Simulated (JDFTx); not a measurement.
A run of JDFTx 1.7.0 (patched build) is set up as follows.

Contents of SnS2.in:

```
lattice Hexagonal 6.8767133675 11.0889128993
coords-type Lattice
ion Sn     0.0000000000     0.0000000000     0.0000000000 1
ion S      0.6666666667     0.3333333333     0.7500000000 1
ion S      0.3333333333     0.6666666667     0.2500000000 1

ion-species pseudo/Sn.upf
ion-species pseudo/S.upf
elec-cutoff 36 288
elec-ex-corr lda-PW
kpoint-folding 8 8 5
elec-smearing Fermi 0.0018374661
elec-n-bands 19
electronic-SCF nIterations 100 energyDiffThreshold 1e-09
electronic-minimize nIterations 30 energyDiffThreshold 1e-7
converge-empty-states yes
forces-output-coords Cartesian

dump-name run.$VAR
dump End Ecomponents EigStats BandEigs Kpoints Forces Stress ElecDensity
```

Potentials or basis: PseudoDojo-SR-LDA-0.4.1-standard with smoothed tails.

Run with:

```bash
$ jdftx -c 1 -i SnS2.in -o SnS2.out
```

Task: Predict the pressure.

Result: -0.6 GPa.

Task: What does it give for the Loewdin charges?

Result: Sn +0.72; S -0.29 e.

Task: What does it give for the band gap on the k mesh?

Result: 1.26 eV, indirect (least direct gap 1.71 eV).

Forces in eV/Å, atoms in the order of the input:
```
Sn   0.000  0.000  0.000
S    0.000  0.000 -0.021
S    0.000  0.000  0.021
```

Caveat: the empty levels aren't tightly converged; spin-orbit coupling is left out, which moves the levels of the heavy elements; an odd mesh through Γ misses points on the zone boundary, where band edges often lie.

Time and hardware: the LDA single point behind this (3 atoms in its input) took 3 min of wall time on one thread of Arm Neoverse V2. The host was shared with other jobs, which can slow a run.
